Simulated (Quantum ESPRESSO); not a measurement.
# TiO (P-6m2) in Quantum ESPRESSO: further runs, part 2 of 2

Quantum ESPRESSO 7.5. Earlier steps stand in the parts before.

**3. Single point, LDA, 12.11 Å³/atom**

pw.in

```
&CONTROL
  calculation = 'scf'
  prefix = 'pwscf'
  outdir = './tmp'
  pseudo_dir = './pseudo'
  tprnfor = .true.
  tstress = .true.
  disk_io = 'nowf'
/
&SYSTEM
  ibrav = 0
  nat = 2
  ntyp = 2
  ecutwfc = 45
  ecutrho = 360
  nbnd = 15
  occupations = 'smearing'
  smearing = 'fd'
  degauss = 0.00367493
/
&ELECTRONS
  conv_thr = 4d-10
  electron_maxstep = 120
  mixing_beta = 0.5
/
ATOMIC_SPECIES
Ti    47.8670 ti_lda_v1.4.uspp.F.UPF
O     15.9990 o_lda_v1.2.uspp.F.UPF
CELL_PARAMETERS angstrom
   2.9691254955    0.0000000000    0.0000000000
  -1.4845627478    2.5713381062    0.0000000000
   0.0000000000    0.0000000000    3.1716059442
ATOMIC_POSITIONS crystal
Ti     0.6666666667    0.3333333333    0.0000000000
O      0.0000000000    0.0000000000    0.5000000000
K_POINTS automatic
10 10 8 0 0 0
```

Potentials or basis: GBRV 1.5 LDA.

On the command line:

```
> OMP_NUM_THREADS=1 mpirun -n 2 pw.x -nk 2 -in pw.in > pw.out
```

It converged, with:

| Quantity | Value |
| --- | --- |
| Free energy | -2063.9987 eV |
| Pressure | -42.4 GPa |
| Band gap on the k mesh | none (metal or under the smearing width) |

Caveat: the cell as given lies far from equilibrium; semilocal functionals often make such compounds metallic where correlation or magnetic order opens a gap, which also shifts bond lengths.

**4. Single point, LDA, 12.36 Å³/atom**

Changes to pw.in since step 3:

```diff
@@ -29,5 +29,5 @@
 CELL_PARAMETERS angstrom
-   2.9691254955    0.0000000000    0.0000000000
-  -1.4845627478    2.5713381062    0.0000000000
-   0.0000000000    0.0000000000    3.1716059442
+   2.9900355189    0.0000000000    0.0000000000
+  -1.4950177595    2.5894467176    0.0000000000
+   0.0000000000    0.0000000000    3.1939419332
 ATOMIC_POSITIONS crystal
```

On the command line:

```
> OMP_NUM_THREADS=1 mpirun -n 2 pw.x -nk 2 -in pw.in > pw.out
```

The run converged. Its results:

```
Free energy            : -2063.8611 eV
Pressure               : -43.4 GPa
Band gap on the k mesh : none (metal or under the smearing width)
```

Caveat: the cell as given lies far from equilibrium; semilocal functionals often make such compounds metallic where correlation or magnetic order opens a gap, which also shifts bond lengths.

**5. Single point, LDA, 12.62 Å³/atom**

Changes to pw.in since step 4:

```diff
@@ -29,5 +29,5 @@
 CELL_PARAMETERS angstrom
-   2.9900355189    0.0000000000    0.0000000000
-  -1.4950177595    2.5894467176    0.0000000000
-   0.0000000000    0.0000000000    3.1939419332
+   3.0106571052    0.0000000000    0.0000000000
+  -1.5053285526    2.6073055352    0.0000000000
+   0.0000000000    0.0000000000    3.2159698151
 ATOMIC_POSITIONS crystal
```

On the command line:

```
> OMP_NUM_THREADS=1 mpirun -n 2 pw.x -nk 2 -in pw.in > pw.out
```

It converged, with:

- Free energy: -2063.7203 eV
- Pressure: -44.3 GPa
- Band gap on the k mesh: none (metal or under the smearing width)

Caveat: the cell as given lies far from equilibrium; semilocal functionals often make such compounds metallic where correlation or magnetic order opens a gap, which also shifts bond lengths.

**6. Single point, LDA, 12.88 Å³/atom**

Changes to pw.in since step 5:

```diff
@@ -29,5 +29,5 @@
 CELL_PARAMETERS angstrom
-   3.0106571052    0.0000000000    0.0000000000
-  -1.5053285526    2.6073055352    0.0000000000
-   0.0000000000    0.0000000000    3.2159698151
+   3.0310000000    0.0000000000    0.0000000000
+  -1.5155000000    2.6249229989    0.0000000000
+   0.0000000000    0.0000000000    3.2377000000
 ATOMIC_POSITIONS crystal
```

Potentials or basis: GBRV 1.5 LDA.

On the command line:

```
> OMP_NUM_THREADS=1 mpirun -n 2 pw.x -nk 2 -in pw.in > pw.out
```

Hardware: 2 MPI ranks of Intel Xeon Platinum 8259CL at 2.50GHz (Skylake/Cascade Lake), shared host.

The run converged. Its results:

| Property | Result |
| --- | --- |
| Free energy | -2063.5769 eV |
| Pressure | -45.0 GPa |
| Band gap on the k mesh | none (metal or under the smearing width) |

Caveat: the cell as given lies far from equilibrium; semilocal functionals often make such compounds metallic where correlation or magnetic order opens a gap, which also shifts bond lengths.

**7. Single point, LDA, 13.14 Å³/atom**

Changes to pw.in since step 6:

```diff
@@ -29,5 +29,5 @@
 CELL_PARAMETERS angstrom
-   3.0310000000    0.0000000000    0.0000000000
-  -1.5155000000    2.6249229989    0.0000000000
-   0.0000000000    0.0000000000    3.2377000000
+   3.0510734327    0.0000000000    0.0000000000
+  -1.5255367163    2.6423071015    0.0000000000
+   0.0000000000    0.0000000000    3.2591423467
 ATOMIC_POSITIONS crystal
```

On the command line:

```
> OMP_NUM_THREADS=1 mpirun -n 2 pw.x -nk 2 -in pw.in > pw.out
```

Results (log left out):

```yaml
Free_energy: -2063.4316 eV
Pressure: -45.5 GPa
Band_gap_on_the_k_mesh: none (metal or under the smearing width)
```

Caveat: the cell as given lies far from equilibrium; semilocal functionals often make such compounds metallic where correlation or magnetic order opens a gap, which also shifts bond lengths.

**8. Single point, LDA, 13.39 Å³/atom**

Changes to pw.in since step 7:

```diff
@@ -29,5 +29,5 @@
 CELL_PARAMETERS angstrom
-   3.0510734327    0.0000000000    0.0000000000
-  -1.5255367163    2.6423071015    0.0000000000
-   0.0000000000    0.0000000000    3.2591423467
+   3.0708861530    0.0000000000    0.0000000000
+  -1.5354430765    2.6594654206    0.0000000000
+   0.0000000000    0.0000000000    3.2803062017
 ATOMIC_POSITIONS crystal
```

On the command line:

```
> OMP_NUM_THREADS=1 mpirun -n 2 pw.x -nk 2 -in pw.in > pw.out
```

It converged, with:

| Item | Value |
| --- | --- |
| Free energy | -2063.2848 eV |
| Pressure | -45.9 GPa |
| Band gap on the k mesh | none (metal or under the smearing width) |

Caveat: the cell as given lies far from equilibrium; semilocal functionals often make such compounds metallic where correlation or magnetic order opens a gap, which also shifts bond lengths.

**9. Single point, LDA, 13.65 Å³/atom**

Changes to pw.in since step 8:

```diff
@@ -29,5 +29,5 @@
 CELL_PARAMETERS angstrom
-   3.0708861530    0.0000000000    0.0000000000
-  -1.5354430765    2.6594654206    0.0000000000
-   0.0000000000    0.0000000000    3.2803062017
+   3.0904464648    0.0000000000    0.0000000000
+  -1.5452232324    2.6764051475    0.0000000000
+   0.0000000000    0.0000000000    3.3012004352
 ATOMIC_POSITIONS crystal
```

Potentials or basis: GBRV 1.5 LDA.

On the command line:

```
> OMP_NUM_THREADS=1 mpirun -n 2 pw.x -nk 2 -in pw.in > pw.out
```

It converged, with:

| Item | Value |
| --- | --- |
| Free energy | -2063.1370 eV |
| Pressure | -46.2 GPa |
| Band gap on the k mesh | none (metal or under the smearing width) |

Caveat: the cell as given lies far from equilibrium; semilocal functionals often make such compounds metallic where correlation or magnetic order opens a gap, which also shifts bond lengths.

**10. Equation of state, LDA**

No new run: the results of the series are fitted here.

What came out:

```
Equilibrium volume : outside the volumes run
```

Energy against volume, from the lowest point:
```
volume (Å³/atom)  energy (meV/atom)
          12.107               0.00
          12.365              68.82
          12.622             139.21
          12.880             210.88
          13.137             283.55
          13.395             356.93
          13.653             430.87
```

**11. For comparison**

An earlier run on the cell as given: functional PBEsol; potentials or basis GBRV 1.5 PBEsol; cutoff 612 eV; density cutoff 4898 eV; k mesh 10 × 10 × 8; occupations fermi-dirac, width 0.05 eV; no spin polarisation.

* Pressure: -40.4 GPa
* Band gap on the k mesh: none (metal or under the smearing width)

**12. The runs side by side**

```csv
task,level,potentials or basis,form of the LDA correlation,gap on the mesh (eV),pressure (GPa)
band structure,PBEsol,GBRV 1.5 PBEsol,-,none,-40.4
equation of state,LDA,GBRV 1.5 LDA,PZ81,-,-
single point,PBEsol,GBRV 1.5 PBEsol,-,none,-40.4
```

Alike in all rows: no spin polarisation; cell as given; k mesh 10 × 10 × 8; cutoff (eV) 612; smearing fermi-dirac 0.05 eV.

Caveats: the pressure on the cell as given is tens of GPa (some runs); semilocal functionals often make such compounds metallic where correlation or magnetic order opens a gap, which also shifts bond lengths (some runs).

Absolute energies hang on the potentials; compare differences alone.
